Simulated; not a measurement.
# Two states of CsFe$_{2}$S$_{3}$

```yaml
crystal:
  lattice:
    - [4.79010, 5.82835, 0.00000]
    - [4.79010, -5.82835, 0.00000]
    - [0.00000, 0.00000, -5.51707]
  atoms:
    - { symbol: Cs, position: [0.66840, 0.33160, 0.75000] }
    - { symbol: Cs, position: [0.33160, 0.66840, 0.25000] }
    - { symbol: Fe, position: [0.85820, 0.85820, 0.00000] }
    - { symbol: Fe, position: [0.14180, 0.14180, 0.50000] }
    - { symbol: Fe, position: [0.14180, 0.14180, 0.00000] }
    - { symbol: Fe, position: [0.85820, 0.85820, 0.50000] }
    - { symbol: S, position: [0.11550, 0.88450, 0.75000] }
    - { symbol: S, position: [0.88450, 0.11550, 0.25000] }
    - { symbol: S, position: [0.62340, 0.83700, 0.75000] }
    - { symbol: S, position: [0.37660, 0.16300, 0.25000] }
    - { symbol: S, position: [0.83700, 0.62340, 0.25000] }
    - { symbol: S, position: [0.16300, 0.37660, 0.75000] }
```

Level: PBEsol; 420 eV; 3×3×4 Γ-centred mesh; fermi-dirac occupations (width 0.1 eV); the program, fixed geometry.

State A: Fe3 down, Fe4 down, Fe5 up, Fe6 up (collinear spin). State B: Fe3 up, Fe4 down, Fe5 up, Fe6 down (collinear spin).

Q: Which state is lower, and how do they differ?

A: State B is lower by 37.4 meV an atom at zero smearing; in free energy at this smearing B lies -30.0 meV an atom from A.

```tsv
state	free energy (meV/atom)	largest moment in a small sphere (μB)	net moment (μB/cell)	gap on mesh (eV)	pressure (GPa)	largest force (eV/Å)
A	30.0	2.49	0.00	metal	-5.6	1.48
B	0.0	2.64	0.00	0.75	-5.2	1.37
```

Origin: a database entry at a rescaled volume. Caveats: gaps of Fe, Co and Ni magnets come out low on these datasets; semilocal functionals often miss the gap of such magnets.

Time and hardware: of two timed runs behind this (inputs of 12 atoms), the shorter took 2.5 min of wall time and the longer 3.1 min, on 2 threads of Arm Neoverse V1. Launch command: `dft run input.yaml --threads 2 --pin off --max-ram 5120MiB --backend cpu --events-out ev --progress --plain --runs-dir out`. The hosts were shared, so the times are rough. The program was a development build.
